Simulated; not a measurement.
# TiO2: V on a Ti site

Computed with a plane-wave PAW code (scalar-relativistic, PAW set soft_2): PBE, collinear spin, 420 eV cutoff, k-mesh 2×2×2 shifted by half a step.

The relaxed host crystal (Kohn–Sham gap 2.12 eV over the whole zone):

```
Ti O
1.0
    -1.89960    1.89960    4.84887
     1.89960   -1.89960    4.84887
     1.89960    1.89960   -4.84887
Ti O
2 4
Cartesian
  0.0000 0.0000 0.0000
  0.0000 1.8996 2.4244
  0.0000 1.8996 4.4268
  0.0000 0.0000 2.0024
  0.0000 1.8996 0.4220
  0.0000 0.0000 7.6953
```

Supercell of 30 atoms, rows of the matrix [[-1,0,-2],[0,-2,-1],[-1,1,1]] times the cell vectors; V on a Ti site at (0.000, 0.000, 0.000) in fractions of the cell above. Atoms are relaxed at the host's cell; charged cells sit in a uniform background.

Distances from the V atom (Å), by shell of the perfect crystal:

```
shell      perfect crystal            charge +1             charge 0
  6 O  1.96 (1.95 to 2.00)  1.89 (1.87 to 1.94)  1.93 (1.91 to 1.94)
```

| charge | moment of the cell (μB) | moment on V (μB) | gap of the cell on the mesh (eV) | carriers |
| --- | --- | --- | --- | --- |
| +1 | 0.00 | 0.00 | 1.87 | none in the bands |
| 0 | 1.00 | 0.66 | 0.26 | none in the bands |

On this mesh the host's own supercell has a gap of 2.32 eV.

Formation energy of the neutral defect: 2.48 eV, taking atoms from and to the elements' standard states (no corrections for gases), so it belongs to those chemical potentials alone.

Charge-transition levels, with point-charge and potential-alignment terms: (+1/0) lies 1.91 eV above the valence band top. The level (+1/0) lies within 0.21 eV of the band edge, less than such cells can settle, so the lowest charge at the conduction band bottom is left open. Lowest charge for a Fermi level at the valence band top: +1, at mid gap: +1 (among the charges +1, 0). With the Fermi level at the valence band top the state +1 costs 0.56 eV, and 1.62 eV with the Fermi level at mid gap, which lies 1.06 eV above the valence band top; atoms are taken from and to the elements' standard states.

Relaxed cell at charge 0:

```
TiO2 V_Ti charge 0
1.0
    -1.8996   -5.6988    4.8489
    -5.6988    1.8996   -4.8489
     5.6988   -1.8996   -4.8489
V Ti O
1 9 20
Direct
  0.4000 0.8000 0.6000
  0.9981 0.0009 0.9991
  0.2018 0.4009 0.7990
  0.8019 0.6010 0.2028
  0.5982 0.1972 0.3991
  0.5002 0.2506 0.7472
  0.0966 0.4496 0.1494
  0.2998 0.8470 0.9504
  0.9000 0.0500 0.3500
  0.7034 0.6528 0.5530
  0.4996 0.0415 0.5411
  0.1017 0.2469 0.9463
  0.3004 0.6415 0.7419
  0.9000 0.8443 0.1443
  0.6983 0.4446 0.3452
  0.4000 0.6030 0.4030
  0.9994 0.7938 0.7910
  0.1991 0.1895 0.5945
  0.8006 0.3916 0.9944
  0.6009 0.9955 0.1904
  0.5007 0.4537 0.9554
  0.0996 0.6581 0.3585
  0.2993 0.0548 0.1531
  0.9000 0.2557 0.5557
  0.7004 0.8589 0.7585
  0.7950 0.8055 0.4045
  0.4000 0.9970 0.7970
  0.5972 0.4056 0.6062
  0.2028 0.6090 0.0084
  0.0050 0.2096 0.2105
```

Caveats: at charge +1: net starting moment lost; semilocal functionals make gaps too small, which shifts levels too; small supercell, so energies and levels can be off by tenths of an eV; the atoms kept the symmetry of the start, so a distorted state could lie lower.

Timing: 6 of the runs behind this needed 3.3 to 67 s of wall time each (median 35 s), on 8 threads of Arm Neoverse V1. For example: PBE single point (30 atoms), 3.3 s; PBE cell relaxation (6 atoms), 10 s; PBE phonon run, 60 s; PBE relaxation (2 runs, 30 atoms), 66 to 67 s each. Launch command: `dft run input.yaml --threads 8 --pin off --max-ram 16384MiB --backend cpu --events-out ev --progress --plain --runs-dir out`. The times give a sense of scale, and aren't a controlled comparison. The machines were shared, so the times are rough. The program was a development build.
